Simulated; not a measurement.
Starting structure of a cell relaxation (symmetry kept):

```cif
data_structure
_symmetry_space_group_name_H-M 'P 1'
_symmetry_Int_Tables_number 1
_cell_length_a 5.7085
_cell_length_b 5.7085
_cell_length_c 2.8932
_cell_angle_alpha 90.000
_cell_angle_beta 90.000
_cell_angle_gamma 150.384
_cell_volume 46.59
loop_
_atom_site_label
_atom_site_type_symbol
_atom_site_fract_x
_atom_site_fract_y
_atom_site_fract_z
_atom_site_occupancy
Mn1 Mn 0.85509 0.14491 0.00000 1
Mn2 Mn 0.14491 0.85509 0.00000 1
Al1 Al 0.50000 0.50000 0.50000 1
B1 B 0.70630 0.29370 0.50000 1
B2 B 0.29370 0.70630 0.50000 1
```

Theory: DFT r2SCAN, scalar-relativistic, plane waves, PAW.

Cutoff 500 eV; k points 12×12×12 on the computed 5-atom cell (Γ-centred); Gaussian smearing, width 0.10 eV; collinear spin from starting moments 2.46 2.46 0 0 0 μB.

What does it relax to?

The volume increases by 0.51 Å³/atom to 9.82 Å³/atom, and the energy falls by 15.5 meV/atom. The cell ends with a moment of 5.15 μB (only this magnetic start was tried). Final structure:
Space group Cmmm (No. 65). a = 2.956 Å, b = 11.055 Å, c = 3.007 Å, α = 90.00°, β = 90.00°, γ = 90.00°
```json
{"atom": "Mn", "site": "4i", "symmetry": "m2m", "x": "0.5000", "y": "0.6452", "z": "0.0000"}
{"atom": "Al", "site": "2c", "symmetry": "mmm", "x": "0.5000", "y": "0.0000", "z": "0.5000"}
{"atom": "B", "site": "4j", "symmetry": "m2m", "x": "0.5000", "y": "0.7936", "z": "0.5000"}
```

Course of the relaxation (steps run on the plane waves of an earlier cell, and the basis is chosen afresh near the end, so energy and pressure can step there; trial steps that raised the energy were taken back; energies are free energies):

| step | E − E_final (meV/atom) | largest force component (eV/Å) | P (GPa) | V (Å³/atom) |
| --- | --- | --- | --- | --- |
| 1 | 15.5 | 0.076 | 7.98 | 9.32 |
| 2 | 6.0 | 0.047 | 4.77 | 9.54 |
| 3 | 0.9 | 0.121 | -1.09 | 9.89 |
| 4 | 0.3 | 0.022 | -0.19 | 9.83 |
| 5 | 0.2 | 0.001 | -0.02 | 9.82 |
| 6 | 0.2 | 0.002 | 0.01 | 9.82 |
| 7 | 0.0 | 0.002 | 0.04 | 9.82 |

The state reached may not be the lowest one. Only parallel moments were tried here.

Cost: 1 run of about 18 core-minutes, on Intel Xeon Platinum 8259CL (Skylake/Cascade Lake) (shared hosts).